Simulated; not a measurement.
# LiF (Griceite) (Fm-3m): a series of runs

The runs below take LiF (Griceite) through single point, equation of state, with LDA.

Program: an electronic-structure code. These are calculated values, not measurements. Logs are shortened: lines on timing, memory, paths and dates and some standing lists are left out, and cuts for length are marked.

## 1. Starting point

The structure is cubic, space group Fm-3m (No. 225). Conventional cell: a = 4.028 Å, b = 4.028 Å, c = 4.028 Å, α = 90.00°, β = 90.00°, γ = 90.00°. F (site symmetry m-3m) is surrounded by 6 Li at 2.01 Å. Li (site symmetry m-3m) is surrounded by 6 F at 2.01 Å.

## 2. Single point, LDA, 7.68 Å³/atom (volume scaled by 0.94)

The input, input.yaml:

```yaml
crystal:
  lattice:
    - [0.0, 1.972886423, 1.972886423]
    - [1.972886423, 0.0, 1.972886423]
    - [1.972886423, 1.972886423, 0.0]
  atoms:
    - { symbol: F, position: [0.5, 0.5, 0.5] }
    - { symbol: Li, position: [0.0, 0.0, 0.0] }
kpoints:
  mp_grid: { grid: [11, 11, 11] }
scf:
  occupations: { method: fermi_dirac, width: 0.05 }
hamiltonian:
  xc: lda
  pseudopotentials: { kind: all_electron, lapw: { basis_error: 0.001 } }
output:
  forces: true
  stress: true
  eigenvalues: true
```

Potentials or basis: all-electron LAPW, scalar-relativistic.

Launch:

```
$ dft run input.yaml --threads 1 --pin off --max-ram 3072MiB --backend cpu --events-out ev --progress --plain --runs-dir out
```

Log:

```text
Warning: RAYON_NUM_THREADS=1 ignored (pool sized by the plan → 1); use --threads N
LAPW: plane waves up to 8.854 Å⁻¹, error target 1.0e-3 eV per atom; small_component_spin mean_spin; Li in spheres of 0.871 Å, 3 of its electrons in bands, Dirac shells []; F in spheres of 1.102 Å, 7 of its electrons in bands, Dirac shells [] (how accurate: hamiltonian.pseudopotentials.lapw.basis_error, Limitations)
Engine: dft, x86_64-unknown-linux-gnu
Pseudopotentials: kind: all_electron
Pseudopotential: F, LAPW, valence charge 7, lapw/all_electron/scalar/gaussian/F, Koelling and Harmon's equation, gaussian nucleus
Pseudopotential: Li, LAPW, valence charge 3, lapw/all_electron/scalar/gaussian/Li, Koelling and Harmon's equation, gaussian nucleus
Functional definition: SPW92
  exchange = slater_x
  correlation = pw_c
Crystal: 2 atoms, lattice volume = 15.358 Å³
Basis set: ecut = 298.68630544541213 eV, 169 PW (Γ), exchange–correlation at level 2
Bands: 9, of which v1, the nominal top of the filled ones, is band 5 counted from 1 (4 counted from 0)
Symmetry: 48 space group operations
Space group: Fm-3m (ITA 225), of the structure as read, at distance tolerance 2.5e-5 Å
k-points: 56 of 1331
Non-local potential: F, projectors of the file, none
Non-local potential: Li, projectors of the file, none
Initial density: superposition of atomic densities (chi_scale 0.1, normalization cell, long waves kept (reshape's long-wave potential 0.00 eV rms))
Initial wavefunctions: plane waves of lowest kinetic energy (no species holds an atomic orbital)
Functional: x = slater, c = lda
iter 1 solved again at ethr=3.52e-3 eV; its pass at ethr=1.00e-1 eV (dr2=3.52e-1 eV) is discarded
SCF iter   1: F=—  HF=-2909.641149 eV  |F-HF|=—  |Δ(HF+E_count)|=         —  Δρ=5.16e-2  dr2=3.52e-1  ethr=3.52e-3  ⟨swp⟩=2.0  Hψ=3541  notcnv=0
preconditioner: auto → none  [insulator: Δε(μ)=10.848 eV  Ē_g=24.281 eV  σ=0.050 eV  W_gap=1.00  n_scr=0 (ndim 8)  ℏωp=26.8 eV  f_vac=0.000  D(μ)=0.00/eV (n_scr^D=0)  ε∞_Penn≈2.2]
iter 2 solved again at ethr=2.32e-5 eV; its pass at ethr=3.52e-3 eV (dr2=2.32e-3 eV) is discarded
SCF iter   2: F=—  HF=-2909.240644 eV  |F-HF|=—  |Δ(HF+E_count)|=   4.01e-1  Δρ=5.39e-3  dr2=2.34e-3  ethr=2.32e-5  ⟨swp⟩=2.1  Hψ=2693  notcnv=0  defer=1
SCF iter   3: F=—  HF=-2909.174548 eV  |F-HF|=—  |Δ(HF+E_count)|=   6.61e-2  Δρ=9.54e-3  dr2=1.20e-2  ethr=2.32e-5  ⟨swp⟩=3.0  Hψ=1678  notcnv=0
SCF iter   4: F=—  HF=-2909.171188 eV  |F-HF|=—  |Δ(HF+E_count)|=   3.36e-3  Δρ=7.51e-4  dr2=6.82e-5  ethr=2.32e-5  ⟨swp⟩=2.0  Hψ=1511  notcnv=0
SCF iter   5: F=—  HF=-2909.171213 eV  |F-HF|=—  |Δ(HF+E_count)|=   2.44e-5  Δρ=1.63e-4  dr2=3.38e-6  ethr=6.82e-7  ⟨swp⟩=2.0  Hψ=1288  notcnv=0
SCF iter   6: F=-2909.171213 eV  HF=-2909.171213 eV  |F-HF|=8.60e-10  |Δ(HF+E_count)|=   6.69e-8  Δρ=4.62e-6  dr2=2.43e-9  ethr=3.38e-8  ⟨swp⟩=2.0  Hψ=1288  notcnv=0
SCF 1 converged in 6 iterations: F = -2909.171213 eV  dr2 = 2.43e-9
SCF converged after 6 iterations
Free energy (F): -2909.171213 eV
Harris-Foulkes:  -2909.171213 eV  (|F-HF|=8.60e-10)
Internal energy: -2909.171213 eV  (E = F + TS)
E sigma→0 (E₀):  -2909.171213 eV
Fermi energy:    5.771117 eV
--- Per-component energies (eV) ---
  E_band       = -115.583484
  E_kinetic    = 2898.749165
  E_xc         = -317.686656
  E_electrostatic = -5490.233722  (all electrons and nuclei)
  E_smearing   = -0.000000  (= −TS)
  E_closure    = 0.000000  (closes the sum)
  E_atoms      = -2898.672788  (free atoms, spherical and without spin; not in F)
  Σ components = -2909.171213   (vs F -2909.171213, Δ=0.00e0)
  Basis errors (estimates in eV, not in F): energy 2.8e-4 per atom: plane waves 2.7e-4 (1.5e-4 summed), levels above the bands 5.0e-138, relativity 3.2e-9, radial functions 6.1e-6, core shells 3.0e-8; eigenvalues (radial functions only) 1.8e-5; not estimated: angular momenta, meshes, grids; target (lapw.basis_error) 1.0e-3; muffin-tin radii Li 0.871 Å, F 1.102 Å
--- Forces (eV/Å), atoms counted from 1 ---
  atom   1  F      0.00000000    -0.00000000    -0.00000000
  atom   2  Li    -0.00000000     0.00000000    -0.00000000
  max |Σ_I F_I| component: 1.88e-30 eV/Å
--- Stress (GPa, compression-positive) ---
       -2.221073       0.000000       0.000000
        0.000000      -2.221073       0.000000
        0.000000       0.000000      -2.221073
  P = ⅓ Tr σ = -2.2211 GPa (-22.211 kbar)
--- Band table (eV; the first three rows and the last of 56) ---
  k-point 0: bands = ["-38.6350", "-18.7797", "0.9750", "0.9750", "0.9750", "10.3714", "25.2428", "25.2428", "25.2428"]
  k-point 1: bands = ["-38.6279", "-18.7443", "0.7131", "0.9537", "0.9537", "10.6090", "22.6779", "24.0460", "24.0460"]
  k-point 2: bands = ["-38.6088", "-18.6467", "0.0612", "0.8976", "0.8976", "11.1468", "20.2874", "22.6100", "22.6100"]
  k-point 55: bands = ["-38.5221", "-18.0048", "-1.5011", "-1.2080", "0.1293", "15.8755", "16.0938", "18.8834", "20.7280"]
```

Wall time 4.4 s (1 thread of AMD EPYC 7R43 (Zen 3), shared host); peak memory 0.27 GiB.

Results:

| Quantity | Value |
| --- | --- |
| Free energy | -2909.1712 eV |
| Pressure | -2.2 GPa |
| Band gap on the k mesh | 9.40 eV, direct |

Caveat: an odd mesh through Γ misses points on the zone boundary, where band edges often lie.

## 3. Single point, LDA, 7.84 Å³/atom (volume scaled by 0.96)

input.yaml: that of step 2 with these lines changed.

```diff
@@ -2,5 +2,5 @@
   lattice:
-    - [0.0, 1.972886423, 1.972886423]
-    - [1.972886423, 0.0, 1.972886423]
-    - [1.972886423, 1.972886423, 0.0]
+    - [0.0, 1.9867804471, 1.9867804471]
+    - [1.9867804471, 0.0, 1.9867804471]
+    - [1.9867804471, 1.9867804471, 0.0]
   atoms:
```

Potentials or basis: all-electron LAPW, scalar-relativistic.

Launch:

```
$ dft run input.yaml --threads 1 --pin off --max-ram 3072MiB --backend cpu --events-out ev --progress --plain --runs-dir out
```

It took 5.5 s on 1 thread of AMD EPYC 7R43 (Zen 3), shared host; peak memory 0.28 GiB.

Results (log left out):

```
Free energy            : -2909.1651 eV
Pressure               : -3.8 GPa
Band gap on the k mesh : 9.20 eV, direct
```

Caveat: an odd mesh through Γ misses points on the zone boundary, where band edges often lie.

## 4. Single point, LDA, 8.01 Å³/atom (volume scaled by 0.98)

input.yaml: that of step 3 with these lines changed.

```diff
@@ -2,5 +2,5 @@
   lattice:
-    - [0.0, 1.9867804471, 1.9867804471]
-    - [1.9867804471, 0.0, 1.9867804471]
-    - [1.9867804471, 1.9867804471, 0.0]
+    - [0.0, 2.0004828142, 2.0004828142]
+    - [2.0004828142, 0.0, 2.0004828142]
+    - [2.0004828142, 2.0004828142, 0.0]
   atoms:
```

Launch:

```
$ dft run input.yaml --threads 1 --pin off --max-ram 3072MiB --backend cpu --events-out ev --progress --plain --runs-dir out
```

It took 3.9 s on 1 thread of AMD EPYC 7R43 (Zen 3), shared host; peak memory 0.28 GiB.

It converged, with:

```yaml
Free_energy: -2909.1559 eV
Pressure: -5.2 GPa
Band_gap_on_the_k_mesh: 9.00 eV, direct
```

Caveat: an odd mesh through Γ misses points on the zone boundary, where band edges often lie.

## 5. Single point, LDA, 8.17 Å³/atom

input.yaml: that of step 4 with these lines changed.

```diff
@@ -2,5 +2,5 @@
   lattice:
-    - [0.0, 2.0004828142, 2.0004828142]
-    - [2.0004828142, 0.0, 2.0004828142]
-    - [2.0004828142, 2.0004828142, 0.0]
+    - [0.0, 2.014, 2.014]
+    - [2.014, 0.0, 2.014]
+    - [2.014, 2.014, 0.0]
   atoms:
```

Launch:

```
$ dft run input.yaml --threads 1 --pin off --max-ram 3072MiB --backend cpu --events-out ev --progress --plain --runs-dir out
```

It took 2.8 s on 1 thread of AMD EPYC 7R43 (Zen 3), shared host; peak memory 0.28 GiB.

The run converged. Its results:

```
Free energy            : -2909.1442 eV
Pressure               : -6.4 GPa
Band gap on the k mesh : 8.82 eV, direct
```

Caveat: an odd mesh through Γ misses points on the zone boundary, where band edges often lie.

## 6. Single point, LDA, 8.33 Å³/atom (volume scaled by 1.02)

input.yaml: that of step 5 with these lines changed.

```diff
@@ -2,5 +2,5 @@
   lattice:
-    - [0.0, 2.014, 2.014]
-    - [2.014, 0.0, 2.014]
-    - [2.014, 2.014, 0.0]
+    - [0.0, 2.0273381371, 2.0273381371]
+    - [2.0273381371, 0.0, 2.0273381371]
+    - [2.0273381371, 2.0273381371, 0.0]
   atoms:
```

Potentials or basis: all-electron LAPW, scalar-relativistic.

Launch:

```
$ dft run input.yaml --threads 1 --pin off --max-ram 3072MiB --backend cpu --events-out ev --progress --plain --runs-dir out
```

Run time: 5 s. Hardware: 1 thread of AMD EPYC 7R43 (Zen 3), shared host; peak memory 0.27 GiB.

It converged, with:

```yaml
Free_energy: -2909.1300 eV
Pressure: -7.5 GPa
Band_gap_on_the_k_mesh: 8.65 eV, direct
```

Caveat: an odd mesh through Γ misses points on the zone boundary, where band edges often lie.

## 7. Single point, LDA, 8.50 Å³/atom (volume scaled by 1.04)

input.yaml: that of step 6 with these lines changed.

```diff
@@ -2,5 +2,5 @@
   lattice:
-    - [0.0, 2.0273381371, 2.0273381371]
-    - [2.0273381371, 0.0, 2.0273381371]
-    - [2.0273381371, 2.0273381371, 0.0]
+    - [0.0, 2.0405030393, 2.0405030393]
+    - [2.0405030393, 0.0, 2.0405030393]
+    - [2.0405030393, 2.0405030393, 0.0]
   atoms:
```

Launch:

```
$ dft run input.yaml --threads 1 --pin off --max-ram 3072MiB --backend cpu --events-out ev --progress --plain --runs-dir out
```

Run time: 7.6 s. Hardware: 1 thread of AMD EPYC 7R43 (Zen 3), shared host; peak memory 0.28 GiB.

The run converged. Its results:

| Quantity | Value |
| --- | --- |
| Free energy | -2909.1137 eV |
| Pressure | -8.5 GPa |
| Band gap on the k mesh | 8.48 eV, direct |

Caveat: an odd mesh through Γ misses points on the zone boundary, where band edges often lie.

## 8. Single point, LDA, 8.66 Å³/atom (volume scaled by 1.06)

input.yaml: that of step 7 with these lines changed.

```diff
@@ -2,5 +2,5 @@
   lattice:
-    - [0.0, 2.0405030393, 2.0405030393]
-    - [2.0405030393, 0.0, 2.0405030393]
-    - [2.0405030393, 2.0405030393, 0.0]
+    - [0.0, 2.0535002244, 2.0535002244]
+    - [2.0535002244, 0.0, 2.0535002244]
+    - [2.0535002244, 2.0535002244, 0.0]
   atoms:
```

Launch:

```
$ dft run input.yaml --threads 1 --pin off --max-ram 3072MiB --backend cpu --events-out ev --progress --plain --runs-dir out
```

It took 6.9 s on 1 thread of AMD EPYC 7R43 (Zen 3), shared host; peak memory 0.26 GiB.

It converged, with:

```
Free energy            : -2909.0955 eV
Pressure               : -9.3 GPa
Band gap on the k mesh : 8.32 eV, direct
```

Caveat: an odd mesh through Γ misses points on the zone boundary, where band edges often lie.

## 9. Equation of state, LDA

Potentials or basis: all-electron LAPW, scalar-relativistic.

No new run: the results of the series are fitted here.

Results:

| Item | Value |
| --- | --- |
| Equilibrium volume | 7.47 Å³/atom (rough: see the caveat) |
| Bulk modulus | 87 GPa (rough) |

Energy against volume, from the lowest point:
```csv
volume (Å³/atom),energy (meV/atom)
7.679,0.00
7.842,3.07
8.006,7.64
8.169,13.53
8.333,20.61
8.496,28.75
8.659,37.84
```

Caveat: the minimum lies near or beyond the end of the volumes run.
